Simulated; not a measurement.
## Cl-35 nuclear quadrupole resonance in Tl6SCl4

Cell: a Materials Project structure (computed, not necessarily an observed phase).

Space group P4/mnc (No. 128); a = 8.5128, c = 9.2712 Å.

```
site  Wyckoff  site symmetry       x       y       z
 Tl1       8h            m..  0.6758  0.8889  0.5000
 Tl9       4e            4..  0.0000  0.0000  0.8057
   S       2b          4/m..  0.0000  0.0000  0.5000
  Cl       8g            ..2  0.1722  0.3278  0.7500
```

One atom of each set is listed.

The numbers come from a DFT calculation (r2SCAN, plane waves and PAW, scalar-relativistic, 500 eV cutoff, Γ-centred 4×4×3 k-points, Fermi–Dirac smearing 0.02 eV).

Cl-35: I = 3/2, Q = -81.12 mb (year-2017 value). Static lattice, zero field.

Task: Predict the zero-field Cl-35 lines of each site.

Result: For I = 3/2 there is one line, ν = (|C_Q|/2)(1 + η²/3)^½.

```csv
site,atoms,V_zz (10²¹ V/m²),C_Q (MHz),η,line frequencies (MHz)
Cl,8,0.98,-1.91,0.74,1.04
```

Task: And for ³⁷Cl (I = 3/2, Q = -63.93 mb) on Cl?

Result: C_Q scales with Q to -1.51 MHz, with lines at 0.820 MHz.

Without spin–orbit coupling the gradients at and beside Tl can be off by some per cent, at some sites by more.

A run of the calculation behind this (22 atoms in its input) took 2.8 min of wall time on one thread of Arm Neoverse V2. Command: `dft run input.yaml --threads 1 --pin off --max-ram 2560MiB --backend cpu --events-out ev --progress --plain --runs-dir out`. The host was shared, and the program was a development build.
